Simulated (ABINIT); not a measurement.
# Si: band structure with LDA

The system is Si.

```
Si
1.0
     0.00000    2.72185    2.72185
     2.72185    0.00000    2.72185
     2.72185    2.72185    0.00000
Si
2
Direct
  0.50000 0.50000 0.50000
  0.75000 0.75000 0.75000
```

```yaml
Program: ABINIT 10.8.3 (patched build)
Task: band structure
Functional: LDA
Potentials_or_basis: PseudoDojo NC SR LDA v0.4 stringent
Cutoff: 435 eV
k_mesh: 8 × 8 × 8
Occupations: fermi-dirac, width 0.05 eV
Spin: no spin polarisation
```

```yaml
Pressure: -2.5 GPa
Band_gap_on_the_k_mesh: 0.54 eV, indirect (least direct gap 2.53 eV)
Band_gap_along_the_path: 0.49 eV, indirect (least direct gap 2.53 eV)
Valence_electrons_inside_the_program's_atomic_spheres: Si 1.81, 1.77 (radii [1.0584] Å)
```

Levels at the corners of the path, in eV from the valence-band top:
| point | band 1 | band 2 | band 3 | band 4 | band 5 | band 6 | band 7 | band 8 |
| --- | --- | --- | --- | --- | --- | --- | --- | --- |
| Γ | -11.91 | 0.00 | 0.00 | 0.00 | 2.53 | 2.53 | 2.53 | 3.09 |
| X | -7.80 | -7.80 | -2.83 | -2.83 | 0.63 | 0.63 | 9.91 | 9.91 |
| W | -7.64 | -7.64 | -3.84 | -3.84 | 4.20 | 4.20 | 4.90 | 4.90 |
| K | -8.21 | -7.21 | -4.29 | -2.41 | 1.12 | 4.05 | 7.38 | 7.88 |
| Γ | -11.91 | 0.00 | 0.00 | 0.00 | 2.53 | 2.53 | 2.53 | 3.09 |
| L | -9.60 | -6.96 | -1.19 | -1.19 | 1.39 | 3.31 | 3.31 | 7.52 |
| U | -8.21 | -7.21 | -4.29 | -2.41 | 1.12 | 4.05 | 7.38 | 7.88 |
| W | -7.64 | -7.64 | -3.84 | -3.84 | 4.20 | 4.20 | 4.90 | 4.90 |
| L | -9.60 | -6.96 | -1.19 | -1.19 | 1.39 | 3.31 | 3.31 | 7.52 |
| K | -8.21 | -7.21 | -4.29 | -2.41 | 1.12 | 4.05 | 7.38 | 7.88 |

It took 20 s on 1 thread of Arm Neoverse V1 (shared host), peak memory 0.11 GiB.

A hybrid or GW would open this gap; LDA tends to underestimate it.
